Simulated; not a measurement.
# 3 structures of Ir: ranking of polymorphs by energy, by script

Which structure of Ir is lowest? Aim: a ranking of polymorphs by energy, for 3 structures of Ir, run from a script.

The COD entry's cell or inner coordinates are ideal or old and differ from later refinements, so a difference from it is no clean test against experiment.

Program: an electronic-structure code, driven from Python. Level of theory: DFT PBEsol, plane waves, PAW. These are calculated values, not measurements.

### Step 1. The system

Ir Fm-3m: It takes space group Fm-3m (No. 225, cubic). Conventional cell: a = 3.831 Å, b = 3.831 Å, c = 3.831 Å, α = 90.00°, β = 90.00°, γ = 90.00°. Around Ir (site symmetry m-3m) lie 12 Ir at 2.71 Å.

Ir P6_3/mmc: It takes space group P6_3/mmc (No. 194, hexagonal). The conventional cell has a = 2.751 Å, b = 2.751 Å, c = 4.462 Å, α = 90.00°, β = 90.00°, γ = 120.00°. Ir (site symmetry -6m2) is surrounded by 12 Ir at 2.74 to 2.75 Å.

Ir Pmma: Symmetry: Pmma, No. 51, orthorhombic system. Conventional cell: a = 12.238 Å, b = 2.233 Å, c = 7.193 Å, α = 90.00°, β = 90.00°, γ = 90.00°. Around Ir (site symmetry mm2) lie 2 Ir at 2.23 Å.

ir_fm_3m.cif, read by the script:

```cif
data_Ir
_cell_length_a 2.709068
_cell_length_b 2.709068
_cell_length_c 2.709068
_cell_angle_alpha 60.00000
_cell_angle_beta 60.00000
_cell_angle_gamma 60.00000
_symmetry_space_group_name_H-M 'P 1'
_symmetry_Int_Tables_number 1
loop_
_symmetry_equiv_pos_as_xyz
'x, y, z'
loop_
_atom_site_label
_atom_site_type_symbol
_atom_site_fract_x
_atom_site_fract_y
_atom_site_fract_z
Ir1 Ir    0.000000    0.000000    0.000000
```

ir_p6_3_mmc.vasp, read by the script:

```text
Ir
1.0
   2.75137789    0.00000000    0.00000000
  -1.37568895    2.38276315    0.00000000
   0.00000000    0.00000000    4.46229000
Ir
2
Direct
   0.66666667    0.33333333    0.75000000
   0.33333333    0.66666667    0.25000000
```

The script reads ir_pmma.vasp:

```text
Ir
1.0
  12.23845525    0.00000000    0.00000000
   0.00000000    2.23343126    0.00000000
   0.00000000    0.00000000    7.19300080
Ir
2
Direct
   0.25000000    0.00000000    0.16398840
   0.75000000    0.00000000    0.83601160
```

### Step 2. The code

Input file ir_polymorphs.py:

```python
"""Relative energies of Ir phases, after relaxing cells and atoms."""

import warnings

import dft as az
from ase.io import read
import numpy as np
import spglib

SETTINGS = {
    "xc": "PBEsol",
    "ecut": 510,
    "kspacing": 0.15,
    "filling": "gaussian",
    "sigma": 0.05,
}


def compute(name, crystal):
    calc = (
        crystal.calculation()
        .functional(SETTINGS["xc"])
        .basis(SETTINGS["ecut"])
        .kpoints(spacing=SETTINGS["kspacing"])
        .occupations(SETTINGS["filling"], width=SETTINGS["sigma"])
        .stress()
        .band_table()
    )
    calc = calc.relax(force_tolerance=0.03, max_steps=40, cell=True)
    return calc.run()


def space_group(outcome):
    sites = outcome.report["lattice"]["sites"]
    kinds = sorted({site["symbol"] for site in sites})
    cell = (outcome.lattice.cell_ang, [site["position_frac"] for site in sites], [kinds.index(site["symbol"]) for site in sites])
    return spglib.get_spacegroup(cell, symprec=0.01)


def volume_per_atom(outcome):
    return abs(np.linalg.det(outcome.lattice.cell_ang)) / len(outcome.lattice.sites)

warnings.simplefilter("ignore", az.DeckWarning)

phases = {}
atoms = read("ir_fm_3m.cif")
fm_3m = az.Crystal.from_ase(atoms)
phases["Fm-3m"] = fm_3m
atoms = read("ir_p6_3_mmc.vasp", format="vasp")
p6_3_mmc = az.Crystal.from_ase(atoms)
phases["P6_3/mmc"] = p6_3_mmc
atoms = read("ir_pmma.vasp", format="vasp")
pmma = az.Crystal.from_ase(atoms)
phases["Pmma"] = pmma

done = {}
for name, crystal in phases.items():
    try:
        done[name] = compute(name, crystal)
    except az.NonConvergedError as error:
        print(name, "did not converge:", str(error)[:120])

energy = {name: o.report["energy_sigma0_ev"] / len(o.lattice.sites) for name, o in done.items()}
lowest = min(energy.values())
rows = [(name, len(o.lattice.sites), 1000 * (energy[name] - lowest), space_group(o), volume_per_atom(o)) for name, o in done.items()]
rows.sort(key=lambda row: row[2])
print("     phase       atoms  dE (meV/atom)  space group  V (A^3/atom)")
for row in rows:
    print(f"{str(row[0]):>10}  {row[1]:10d}  {row[2]:13.1f}  {str(row[3]):>11}  {row[4]:12.3f}")
```

### Step 3. The run

Started as:

```sh
> python ir_polymorphs.py
```

**Question.** Which of these structures comes out lowest, and how far apart are they?

**Answer**, as computed:

```
        quantity          value
   runs compared              3
          lowest  run 1 (Fm-3m)
next above it by  69.0 meV/atom
```

In words: By space group at the end of each run: Fm-3m (+0 meV an atom, 14.1 Å³), P6_3/mmc (+69 meV an atom, 14.1 Å³) and Pmma (+4368 meV an atom, 98.7 Å³). Measured lattice constant a of Ir: 3.837 Å (powder; “Phase stability and electronic structure of iridium metal at the megabar range”, 2019, pmc:6586894). This calculation gives 3.831 Å (-0.2 %). 2 values of this kind are on record in papers (3.837 to 3.838 Å); this one was drawn at random among those near their median, those with a stated uncertainty first. That is the cell relaxed with PBEsol, without thermal expansion or zero-point motion. In run 1, the volume hardly changed, and the space group stayed Fm-3m. In run 3, over 2 moves the cell grew by 0.4 % in volume, and the space group stayed Pmma. What to keep in mind:
- The run is spin-unpolarised.
- Of the deposited cell: the entry's cell lengths or inner coordinates differ somewhat from later room-temperature determinations.
- Spin-orbit coupling, which matters for elements this heavy, is left out.
- The ranking holds among these structures alone, at zero temperature; the ground state may be another structure. Differences under about 40 meV an atom lie within the error of mesh and functional.

**Sources of the measured values.**

Iridium (fcc metal, Fm-3m): electronic spectra and dielectric response

Iridium is a face-centred cubic metal held together largely by a broad, partly filled 5d band that crosses the Fermi level, so its low-energy optical response joins free-carrier and interband parts. Reflectivity of a sputtered polycrystalline film on oxidised silicon at room temperature, analysed by Kramers–Kronig transformation and Drude–Lorentz fitting, gives a bound-charge dielectric constant at zero frequency of 48 ± 10 [3]. This excludes the Drude term and corresponds to the interband part of a calculated response. Because the crystal is cubic, the film gives the same optical information as a single crystal [3]. The interband absorption peaks include those at 1.0, 1.9, 3.1 and 4.2 eV; they are assigned to transitions from occupied to empty 5d bands with the help of a calculated density of states [3].

Valence-band photoemission on iridium powder places the d-band centre at −3.99 eV relative to the Fermi level [4]. The spectrum samples occupied states only, so a centre taken over the whole d band would lie higher.

The empty 5d states appear at the L₃ edge. The fitted white-line maximum of a powder at room temperature is at 11218.1 ± 0.1 eV [1], while the first derivative for a metal foil gives a threshold of 11215.8 eV [2]. The two mark different points of the edge and need not coincide.

For the metallic component of the 4f₇/₂ and 4f₅/₂ core levels, photoemission gives about 61.0 and 64.0 eV in an anodised Ir(Ni) film on glassy carbon [5], and 60.8 and 63.8 eV in a partly oxidised film grown by atomic layer deposition on NiO/Ni/ZrO₂/n-Si [6]. The spin-orbit splitting is 3.0 eV in both.

Sources

[1] "Spin-Orbit Coupling in Iridium-Based 5d Compounds Probed by X-ray Absorption Spectroscopy" (2012, arXiv:1205.6540)
[2] "Iridium Single Atoms to Nanoparticles: Nurturing the Local Synergy with Cobalt‐Oxide Supported Palladium Nanoparticles for Oxygen Reduction Reaction" (2024, doi:10.1002/advs.202404076)
[3] "Dielectric constants of Ir, Ru, Pt, and IrO2: Contributions from bound charges" (2006, arXiv:cond-mat/0607027)
[4] "Sub-10-nm-sized Au@AuxIr1−x metal-core/alloy-shell nanoparticles as highly durable catalysts for acidic water splitting" (2024, doi:10.1093/nsr/nwae056)
[5] "Oxygen Evolution Reaction at IrO2/Ir(Ni) Film Electrodes Prepared by Galvanic Replacement and Anodization: Effect of Precursor Ni Film Thickness" (2019, doi:10.3390/molecules24112095)
[6] "Atomically dispersed iridium catalysts on silicon photoanode for efficient photoelectrochemical water splitting" (2023, doi:10.1038/s41467-023-36335-0)

“Phase stability and electronic structure of iridium metal at the megabar range”, 2019, pmc:6586894 reports, for a powder of Ir: lattice constant a 3.837 ± 0.001 Å.

Run times: 4 timed runs behind this took 13 s to 3.3 min of wall time each, on one thread of Intel Xeon Platinum 8259CL (Skylake/Cascade Lake). The hosts were shared with other jobs. The program was a development build.
